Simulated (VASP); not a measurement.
# InAs (P6_3mc) in VASP: settings compared

Aim: see how the results for InAs move with the level of theory and the settings. Levels: PBEsol, TPSS, revTPSS, MS2, RPBE. Tasks: phonons, band structure.

Program: VASP 6.6.1. These are calculated values, not measurements. Logs are shortened: lines on timing, memory, paths and dates and some standing lists are left out, and cuts for length are marked.

## 1. The crystal as given

Symmetry: P6_3mc, No. 186, hexagonal system. The conventional cell has a = 4.311 Å, b = 4.311 Å, c = 7.089 Å, α = 90.00°, β = 90.00°, γ = 120.00°. In (site symmetry 3m) has 4 As at 2.64 to 2.65 Å as nearest neighbours. As (site symmetry 3m) is surrounded by 4 In at 2.64 to 2.65 Å.

Measurements of this composition are mostly on another form, of space group No. 216.

## 2. Phonons, PBEsol

The input, POSCAR:

```
InAs
1.0
    4.3113997005      0.0000000000      0.0000000000
   -2.1556998503      3.7337816665      0.0000000000
    0.0000000000      0.0000000000      7.0887855800
In As
2 2
Direct
    0.3333333333      0.6666666667      0.0005881400
    0.6666666667      0.3333333333      0.5005881400
    0.3333333333      0.6666666667      0.3749118600
    0.6666666667      0.3333333333      0.8749118600
```

The input, INCAR.step1:

```
PREC     = Accurate       # precision mode
ENCUT    = 600            # plane-wave cutoff, eV
EDIFF    = 1E-8           # SCF threshold, eV
ISMEAR   = -1             # smearing method
SIGMA    = 0.05           # smearing width, eV
LREAL    = False          # projectors in reciprocal space
LASPH    = True           # aspherical terms in the spheres
NELM     = 100            # most SCF steps
ALGO     = Normal         # electronic algorithm
ISIF     = 3              # what is computed and relaxed
LWAVE    = False          # write WAVECAR
LCHARG   = False          # write CHGCAR
GGA      = PS             # functional
IBRION   = 2              # ionic algorithm
NSW      = 40             # ionic steps
EDIFFG   = -0.002         # ionic threshold
```

The input, INCAR.step2:

```
PREC     = Accurate       # precision mode
ENCUT    = 600            # plane-wave cutoff, eV
EDIFF    = 1E-8           # SCF threshold, eV
ISMEAR   = -1             # smearing method
SIGMA    = 0.05           # smearing width, eV
LREAL    = False          # projectors in reciprocal space
LASPH    = True           # aspherical terms in the spheres
NELM     = 100            # most SCF steps
ALGO     = Normal         # electronic algorithm
ISIF     = 2              # what is computed and relaxed
LWAVE    = False          # write WAVECAR
LCHARG   = False          # write CHGCAR
GGA      = PS             # functional
IBRION   = 6              # ionic algorithm
NFREE    = 2            
POTIM    = 0.015          # step
NSW      = 1              # ionic steps
```

The input, KPOINTS:

```
Automatic mesh
0
Gamma
  5 5 3
```

Potentials or basis: VASP PAW PBE potentials, release 64 (In_d, As).

Command:

```console
> cat potpaw_PBE.64/In_d/POTCAR potpaw_PBE.64/As/POTCAR > POTCAR
> cp INCAR.step1 INCAR
> mpirun -np 1 vasp_std > vasp.out
> cp CONTCAR POSCAR
> cp INCAR.step2 INCAR
> mpirun -np 1 vasp_std > vasp.out
```

OUTCAR:

```text
PREC = Accurate
   ENCUT = 600
   EDIFF = 1E-8
   ISMEAR = -1
   LREAL = False
   LASPH = True
   NELM = 100
   ISIF = 2
   GGA = PS
   IBRION = 6
   NFREE = 2
   POTIM = 0.015
   NSW = 1

 ion  position               nearest neighbor table
   1  0.333  0.667  0.001-   4 2.64   4 2.64   4 2.64   3 2.64
   2  0.667  0.333  0.501-   3 2.64   3 2.64   3 2.64   4 2.64
   3  0.333  0.667  0.375-   2 2.64   2 2.64   2 2.64   1 2.64
   4  0.667  0.333  0.875-   1 2.64   1 2.64   1 2.64   2 2.64

  LATTYP: Found a hexagonal cell.
 ALAT       =     4.3025613062
 C/A-ratio  =     1.6419513826

  Lattice vectors:

 A1 = (   4.3025613062,   0.0000000000,   0.0000000000)
 A2 = (  -2.1512806531,   3.7261273925,   0.0000000000)
 A3 = (   0.0000000000,   0.0000000000,   7.0645964856)

Analysis of symmetry for initial positions (statically):
=====================================================================
 Subroutine PRICEL returns:
 Original cell was already a primitive cell.

 Routine SETGRP: Setting up the symmetry group for a
 hexagonal supercell.

 Subroutine GETGRP returns: Found 12 space group operations
 (whereof  6 operations were pure point group operations)
 out of a pool of 24 trial point group operations.

The static configuration has the point symmetry C_3v.
 The point group associated with its full space group is C_6v.

Analysis of symmetry for dynamics (positions and initial velocities):
=====================================================================
 Subroutine PRICEL returns:
 Original cell was already a primitive cell.

 Routine SETGRP: Setting up the symmetry group for a
 hexagonal supercell.

 Subroutine GETGRP returns: Found 12 space group operations
 (whereof  6 operations were pure point group operations)
 out of a pool of 24 trial point group operations.

The dynamic configuration has the point symmetry C_3v.
 The point group associated with its full space group is C_6v.

 Subroutine INISYM returns: Found 12 space group operations
 (whereof  6 operations are pure point group operations),
 and found     1 'primitive' translations

----------------------------------------------------------------------------------------

                                     Primitive cell

  volume of cell :     113.2588

  direct lattice vectors                    reciprocal lattice vectors
     4.302561306  0.000000000  0.000000000     0.232419698  0.134187575  0.000000000
    -2.151280653  3.726127392  0.000000000    -0.000000000  0.268375151  0.000000000
     0.000000000  0.000000000  7.064596486     0.000000000  0.000000000  0.141550901

  length of vectors
     4.302561306  4.302561306  7.064596486     0.268375151  0.268375151  0.141550901

  position of ions in fractional coordinates (direct lattice)
     0.333333333  0.666666667  0.000673023
     0.666666667  0.333333333  0.500673023
     0.333333333  0.666666667  0.374826977
     0.666666667  0.333333333  0.874826977

  ion indices of the primitive-cell ions
   primitive index   ion index
                 1           1
                 2           2
                 3           3
                 4           4

----------------------------------------------------------------------------------------

 KPOINTS: Automatic mesh

Automatic generation of k-mesh.
 Grid dimensions read from file:
 generate k-points for:    5    5    3

 Generating k-lattice:

  Cartesian coordinates                     Fractional coordinates (reciprocal lattice)
     0.046483940  0.026837515  0.000000000     0.200000000  0.000000000  0.000000000
    -0.000000000  0.053675030  0.000000000     0.000000000  0.200000000  0.000000000
     0.000000000  0.000000000  0.047183634     0.000000000  0.000000000  0.333333333

  Length of vectors
     0.053675030  0.053675030  0.047183634

  Shift w.r.t. Gamma in fractional coordinates (k-lattice)
     0.000000000  0.000000000  0.000000000

 Subroutine IBZKPT returns following result:
 ===========================================

 Found     10 irreducible k-points:

 Following reciprocal coordinates:
            Coordinates               Weight
  0.000000  0.000000  0.000000      1.000000
  0.200000  0.000000  0.000000      6.000000
  0.400000  0.000000  0.000000      6.000000
  0.200000  0.200000  0.000000      6.000000
  0.400000  0.200000  0.000000      6.000000
  0.000000  0.000000  0.333333      2.000000
  0.200000  0.000000  0.333333     12.000000
  0.400000  0.000000  0.333333     12.000000
  0.200000  0.200000  0.333333     12.000000
  0.400000  0.200000  0.333333     12.000000
   k-points           NKPTS =     10   k-points in BZ     NKDIM =     10   number of bands    NBANDS=     22
   number of dos      NEDOS =    301   number of ions     NIONS =      4
   total plane-waves  NPLWV =  72576
   dimension x,y,z NGX =    36 NGY =   36 NGZ =   56
   dimension x,y,z NGXF=    72 NGYF=   72 NGZF=  112
   ions per type =               2   2
   NGX,Y,Z   is equivalent  to a cutoff of  13.91, 13.91, 13.18 a.u.
   NGXF,Y,Z  is equivalent  to a cutoff of  27.82, 27.82, 26.36 a.u.
 SYSTEM =  unknown system
   PREC   = accura    normal or accurate (medium, high low for compatibility)
   ISTART =      0    job   : 0-new  1-cont  2-samecut
   ICHARG =      2    charge: 1-file 2-atom 10-const
   ISPIN  =      1    spin polarized calculation?
   LNONCOLLINEAR =      F non collinear calculations
   LSORBIT =      F    spin-orbit coupling
   LASPH  =      T    aspherical Exc in radial PAW
   ENCUT  =  600.0 eV  44.10 Ry    6.64 a.u.   8.59  8.59 14.11*2*pi/ulx,y,z
   NELM   =    100;   NELMIN=  2; NELMDL=  0     # of ELM steps
   EDIFF  = 0.1E-07   stopping-criterion for ELM
   LREAL  =      F    real-space projection
   EDIFFG = 0.1E-06   stopping-criterion for IOM
   NSW    =     85    number of steps for IOM
   IBRION =      6    ionic relax: 0-MD 1-quasi-New 2-CG
   NFREE  =      2    steps in history (QN), initial steepest desc. (CG)
   ISIF   =      2    stress and relaxation
   ISYM   =      2    0-nonsym 1-usesym 2-fastsym
   POTIM  = 0.0150    time-step for ionic-motion
   TEBEG  =    0.0;   TEEND  =   0.0 temperature during run
   PSTRESS=    0.0 pullay stress
   NELECT =      36.0000    total number of electrons
   NUPDOWN=      -1.0000    fix difference up-down
   EMIN   =  10.00;   EMAX   =-10.00  energy-range for DOS
   EFERMI =   0.00;   METHOD = LEGACY
   ISMEAR =    -1;   SIGMA  =   0.05  broadening in eV -4-tet -1-fermi 0-gaus
   EFERMI_NEDOS =   21; number of points for ismear=-14 and -15
   IALGO  =     38    algorithm
   IMIX   =      4    mixing-type and parameters
     AMIX     =   0.40;   BMIX     =  1.00
     AMIX_MAG =   1.60;   BMIX_MAG =  1.00
  volume/ion in A,a.u.               =      28.31       191.08
  Fermi-wavevector in a.u.,A,eV,Ry     =   1.117253  2.111302 16.983538  1.248255
  Thomas-Fermi vector in A             =   2.253874
   LORBIT       =      0    0 simple, 1 ext, 2 COOP (PROOUT), +10 PAW based schemes
   GGA     = PS    functional components
   LHFCALC =     F    Hartree Fock is set to
   AEXX    =    0.0000 exact exchange contribution
   IVDW    =     0    specifies the selected vdW correction
   LEPSILON=     F    determine dielectric tensor
   LRPA    =     F    only Hartree local field effects (RPA)
 finite differences with symmetry
 non-spin polarized calculation
  energy-cutoff  :      600.00
  volume of cell :      113.26
 maximum number of plane-waves:      3820
 NGX is ok and might be reduce to    36
   NGX = 17   NGY = 17   NGZ = 29

--------------------------------------- Ionic step        1  -------------------------------------------

 number of electron      35.9999995 magnetization

 Free energy of the ion-electron system (eV)
  ---------------------------------------------------
  ext. energy  EPLUGINS =         0.00000000
  ---------------------------------------------------
  free energy    TOTEN  =       -16.89578320 eV

  energy without entropy =      -16.89343901  energy(sigma->0) =      -16.89461110

------------------------ aborting loop because EDIFF is reached ----------------------------------------

  FORCE on cell =-STRESS in cart. coord.  units (eV):
  Direction    XX          YY          ZZ          XY          YZ          ZX
  --------------------------------------------------------------------------------------
  -------------------------------------------------------------------------------------
  Total        0.0046776      0.0046776     -0.0069854     -0.0000000      0.0000000      0.0000000
  in kB        0.0661697      0.0661697     -0.0988160     -0.0000000      0.0000000      0.0000000
  external PRESSURE =       0.0111744 kB  Pullay stress =       0.0000000 kB
[... 289 lines left out ...]
  energy  without entropy=      -16.8923874801  energy(sigma->0) =      -16.89360726

--------------------------------------- Ionic step        9  -------------------------------------------

 number of electron      35.9999994 magnetization

 Free energy of the ion-electron system (eV)
  ---------------------------------------------------
  ext. energy  EPLUGINS =         0.00000000
  ---------------------------------------------------
  free energy    TOTEN  =       -16.89477782 eV

  energy without entropy =      -16.89253052  energy(sigma->0) =      -16.89365417

 E-fermi :   4.2106     XC(G=0):  -9.1677

 val. band max:        4.2036117219   @ k =   0.0000   0.0000   0.0000
 cond. band min:       4.7990382431   @ k =   0.0000   0.0000   0.0000
 fundamental gap:      0.5954265212
 Fermi energy:         4.2106247446

 k-point     1 :       0.0000    0.0000    0.0000
  band No.  band energies     occupation
      1     -10.2713      2.00000
      2     -10.1544      2.00000
      3     -10.1484      2.00000
      4     -10.1484      2.00000
      5     -10.1254      2.00000
      6     -10.1254      2.00000
[... 320 lines left out ...]
  FREE ENERGIE OF THE ION-ELECTRON SYSTEM (eV)
  ---------------------------------------------------
  free  energy   TOTEN  =       -16.8947778204 eV

  energy  without entropy=      -16.8925305224  energy(sigma->0) =      -16.89365417

 INTERNAL STRAIN TENSORS FROM DISPLACED ATOMS
 ============================================

 INTERNAL STRAIN TENSOR FOR ION    1 for displacements in x,y,z  (eV/Angst):
          X           Y           Z          XY          YZ          ZX
  --------------------------------------------------------------------------------
  x     0.00000    -0.00000     0.00000    -6.25425     0.00000    -4.81080
  y    -6.25425     6.25425    -0.00000    -0.00000    -4.81080     0.00000
  z    -4.63250    -4.63250     8.33525     0.00000     0.00000     0.00000

 INTERNAL STRAIN TENSOR FOR ION    4 for displacements in x,y,z  (eV/Angst):
          X           Y           Z          XY          YZ          ZX
  --------------------------------------------------------------------------------
  x    -0.00000     0.00000     0.00000     7.32041    -0.00000     4.82549
  y     7.32041    -7.32041    -0.00000     0.00000     4.82549    -0.00000
  z     4.49720     4.49720    -8.46047    -0.00000    -0.00000     0.00000

 Eigenvectors and eigenvalues of the dynamical matrix
 ----------------------------------------------------

   1 f  =    6.251765 THz    39.280996 2PiTHz  208.536420 cm-1    25.855209 meV
             X         Y         Z           dx          dy          dz
     -0.000000  2.484085  0.004755     0.319006   -0.308842   -0.000000
      2.151281  1.242042  3.537053     0.319006   -0.308842    0.000000
     -0.000000  2.484085  2.648001    -0.395382    0.382785    0.000000
      2.151281  1.242042  6.180300    -0.395382    0.382785   -0.000000

   2 f  =    6.251765 THz    39.280996 2PiTHz  208.536420 cm-1    25.855209 meV
             X         Y         Z           dx          dy          dz
     -0.000000  2.484085  0.004755    -0.308842   -0.319006   -0.000000
      2.151281  1.242042  3.537053    -0.308842   -0.319006   -0.000000
     -0.000000  2.484085  2.648001     0.382785    0.395382    0.000000
      2.151281  1.242042  6.180300     0.382785    0.395382    0.000000
[... 64 lines left out ...]
  12 f/i=    0.003620 THz     0.022742 2PiTHz    0.120735 cm-1     0.014969 meV
             X         Y         Z           dx          dy          dz
     -0.000000  2.484085  0.004755    -0.151750   -0.528984    0.000000
      2.151281  1.242042  3.537053    -0.151750   -0.528984    0.000000
     -0.000000  2.484085  2.648001    -0.122436   -0.426799    0.000000
      2.151281  1.242042  6.180300    -0.122436   -0.426799    0.000000

 ELASTIC MODULI CONTR FROM IONIC RELAXATION (kBar)
 Direction    XX          YY          ZZ          XY          YZ          ZX
 --------------------------------------------------------------------------------
 XX        -290.2309    124.2771    152.6518      0.0000      0.0000      0.0000
 YY         124.2771   -290.2309    152.6518      0.0000     -0.0000     -0.0000
 ZZ         152.6518    152.6518   -280.8321     -0.0000     -0.0000      0.0000
 XY           0.0000      0.0000     -0.0000   -207.2540      0.0000     -0.0000
 YZ           0.0000      0.0000     -0.0000      0.0000    -90.6088      0.0000
 ZX          -0.0000      0.0000      0.0000      0.0000      0.0000    -90.6088
 --------------------------------------------------------------------------------
```

Run time: 9.3 min. Hardware: 1 thread of Intel Xeon Platinum 8375C at 2.90GHz (Ice Lake), shared host; peak memory 0.38 GiB.

What came out:

```
Relaxed volume                                          : 28.31 Å³/atom
Relaxed cell                                            : a = 4.303 Å, b = 4.303 Å, c = 7.065 Å, α = 90.00°, β = 90.00°, γ = 120.00°
Space group after relaxing (to 0.05 Å)                  : P6_3mc (No. 186)
Highest phonon frequency at Γ, LO-TO splitting left out : 209 cm⁻¹
```

The path:
| step | energy change (eV) | largest force (eV/Å) | pressure (GPa) | volume (Å³) |
| --- | --- | --- | --- | --- |
| 1 | 0.0000 | 0.0174 | -0.41 | 114.11 |
| 2 | -0.0010 | 0.0083 | 0.17 | 112.92 |
| 3 | -0.0012 | 0.0007 | 0.00 | 113.26 |

Final structure:
```
CELL_PARAMETERS angstrom
4.30256 0.00000 0.00000
-2.15128 3.72613 0.00000
0.00000 0.00000 7.06460
ATOMIC_POSITIONS crystal
In 0.33333 0.66667 0.00067
In 0.66667 0.33333 0.50067
As 0.33333 0.66667 0.37483
As 0.66667 0.33333 0.87483
```

Phonon frequencies in cm⁻¹ (negative: imaginary):
```
              q point                              frequencies
(0.000, 0.000, 0.000)  0 0 0 37 37 144 200 202 202 206 209 209
```

Caveat: the PAW data sets were made with another functional, which shifts forces and pressure a little.

## 3. Band structure, TPSS

The input, INCAR:

```
  ALGO = Normal
  EDIFF = 1E-6
  ENCUT = 520
  ISIF = 2
  ISMEAR = -1
  LASPH = T
  LCHARG = F
  LMIXTAU = T
  LREAL = F
  LWAVE = F
  METAGGA = TPSS
  NBANDS = 26
  NELM = 80
  PREC = Accurate
  SIGMA = 0.05
```

The input, KPOINTS:

```
k-points
0
Gamma
  7 7 4
```

POSCAR is that of step 2.

The input, KPOINTS_OPT:

```
path GMKGALHA,LM,KH
10
line-mode
reciprocal
 0.0000000000  0.0000000000  0.0000000000  G
 0.5000000000  0.0000000000  0.0000000000  M

 0.5000000000  0.0000000000  0.0000000000  M
 0.3333333333  0.3333333333  0.0000000000  K

 0.3333333333  0.3333333333  0.0000000000  K
 0.0000000000  0.0000000000  0.0000000000  G

 0.0000000000  0.0000000000  0.0000000000  G
 0.0000000000  0.0000000000  0.5000000000  A

 0.0000000000  0.0000000000  0.5000000000  A
 0.5000000000  0.0000000000  0.5000000000  L

 0.5000000000  0.0000000000  0.5000000000  L
 0.3333333333  0.3333333333  0.5000000000  H

 0.3333333333  0.3333333333  0.5000000000  H
 0.0000000000  0.0000000000  0.5000000000  A

 0.5000000000  0.0000000000  0.5000000000  L
 0.5000000000  0.0000000000  0.0000000000  M

 0.3333333333  0.3333333333  0.0000000000  K
 0.3333333333  0.3333333333  0.5000000000  H
```

Potentials or basis: VASP PAW PBE potentials, release 64 (In_d, As).

Command:

```console
> cat potpaw_PBE.64/In_d/POTCAR potpaw_PBE.64/As/POTCAR > POTCAR
> mpirun -np 1 vasp_std > vasp.out
```

Wall time 5.9 min (1 thread of Intel Xeon 6975P-C (Granite Rapids), shared host); peak memory 0.29 GiB.

The run converged. Its results:

| Quantity | Value |
| --- | --- |
| Free energy | -47.7454 eV |
| Pressure | 1.3 GPa |
| Largest force | 0.003 eV/Å |
| Band gap along the path | none (metal or under the smearing width) |

Forces on the atoms (eV/Å):
```
In   0.000  0.000  0.003
In   0.000  0.000  0.003
As   0.000  0.000 -0.003
As   0.000  0.000 -0.003
```

Stress tensor (GPa, compression positive):
```
1.35 0.00 0.00
0.00 1.35 0.00
0.00 0.00 1.17
```

Levels at the corners of the path, in eV from the Fermi level:
```csv
point,band 16,band 17,band 18,band 19,band 20,band 21
Γ,-0.26,-0.10,-0.03,-0.03,0.73,3.84
M,-2.30,-1.94,-1.02,1.66,2.10,3.65
M,-2.30,-1.94,-1.02,1.66,2.10,3.65
K,-2.53,-2.53,-2.29,2.59,4.09,4.09
K,-2.53,-2.53,-2.29,2.59,4.09,4.09
Γ,-0.26,-0.10,-0.03,-0.03,0.73,3.84
Γ,-0.26,-0.10,-0.03,-0.03,0.73,3.84
A,-0.59,-0.59,-0.59,1.28,1.28,4.47
A,-0.59,-0.59,-0.59,1.28,1.28,4.47
L,-1.85,-1.75,-1.75,1.44,1.44,3.18
L,-1.85,-1.75,-1.75,1.44,1.44,3.18
H,-3.16,-1.47,-1.47,2.16,2.16,4.63
H,-3.16,-1.47,-1.47,2.16,2.16,4.63
A,-0.59,-0.59,-0.59,1.28,1.28,4.47
L,-1.85,-1.75,-1.75,1.44,1.44,3.18
M,-2.30,-1.94,-1.02,1.66,2.10,3.65
K,-2.53,-2.53,-2.29,2.59,4.09,4.09
H,-3.16,-1.47,-1.47,2.16,2.16,4.63
```

Caveat: the PAW data sets were made with another functional, which shifts forces and pressure a little; spin-orbit coupling is left out, which moves the levels of the heavy elements; this crystal is a semiconductor, whose small gap the functional closes, so the metal is an error of the method.

(Part 1 of 3 ends here.)
